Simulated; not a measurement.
# Al2Ru: the cost of one run

Method: DFT PBEsol, scalar-relativistic, plane waves, PAW.

2 further runs of the same task are left out: 2 set aside as unsound or not needed.

## Step 1: Starting point

The structure is tetragonal, space group I4/mmm (No. 139). Conventional cell: a = 3.121 Å, b = 3.121 Å, c = 8.444 Å, α = 90.00°, β = 90.00°, γ = 90.00°. Around Al (site symmetry 4mm) lie 5 Ru at 2.58 to 2.88 Å and 5 Al at 2.69 Å. Around Ru (site symmetry 4/mmm) lie 10 Al at 2.58 to 2.88 Å.

As a file:

```
Al Ru
1.0
    -1.56042    1.56042    4.22181
     1.56042   -1.56042    4.22181
     1.56042    1.56042   -4.22181
Al Ru
2 1
Direct
  0.65920 0.65920 0.00000
  0.34080 0.34080 0.00000
  0.00000 0.00000 0.00000
```

The structure comes from the Materials Project (structure only).

## Step 5: Setting up the map

Gamma surface: rigid slide across a plane, one fault a cell; the plane is (0 0 1) of the conventional cell, and the faces at the cut hold Al and Al.

- slide along a1: 12 values from 0.000 to 0.917, periodic
- slide along a2: 12 values from 0.000 to 0.917, periodic

Nothing else is relaxed (rigid halves, spacing across the cut fixed). Energies count from the perfect crystal.

The two vectors of the plane (Å): (-3.121, 0.000, 0.000); (0.000, -3.121, 0.000).

(The set-up runs are not shown.)

## Step 6: Point (2/12, 2/12) of the map's two axes

input.yaml reads:

```yaml
crystal:
  lattice:
    - [-3.1212739069, 0.0, 0.0]
    - [0.0, -3.1212739069, 0.0]
    - [1.0404246356, 1.0404246356, 12.6331196183]
  atoms:
    - { symbol: Al, position: [0.7853567801, 0.7853567801, 0.6060203403] }
    - { symbol: Al, position: [0.174245669, 0.174245669, 0.272687007] }
    - { symbol: Al, position: [0.3964678912, 0.3964678912, 0.9393536737] }
    - { symbol: Al, position: [0.714654331, 0.714654331, 0.393912993] }
    - { symbol: Al, position: [0.1035432199, 0.1035432199, 0.0605796597] }
    - { symbol: Al, position: [0.3257654421, 0.3257654421, 0.7272463263] }
    - { symbol: Ru, position: [0.6388944444, 0.6388944444, 0.1666333333] }
    - { symbol: Ru, position: [-0.1388833333, -0.1388833333, 0.8333] }
    - { symbol: Ru, position: [0.2500055556, 0.2500055556, 0.4999666667] }
basis:
  ecutwfc: 420
kpoints:
  mp_grid: { grid: [12, 12, 3] }
hamiltonian:
  xc: pbesol
  pseudopotentials: { kind: paw, paw: { folder: soft_1 } }
scf:
  occupations: { method: gaussian, width: 0.15 }
output:
  forces: true
  stress: true
  eigenvalues: true
  write_density: true
  write_potential: true
  elf: true
  volumetric_format: npy
```

Command:

```console
$ dft run input.yaml --threads 4 --pin off --max-ram 8192MiB --backend cpu --events-out ev --progress --plain --runs-dir out
```

**Question.** How long does this run take on 4 threads of Arm Neoverse V2, shared host, and how much memory does it need?

About 11 s, with a peak of 0.74 GiB.
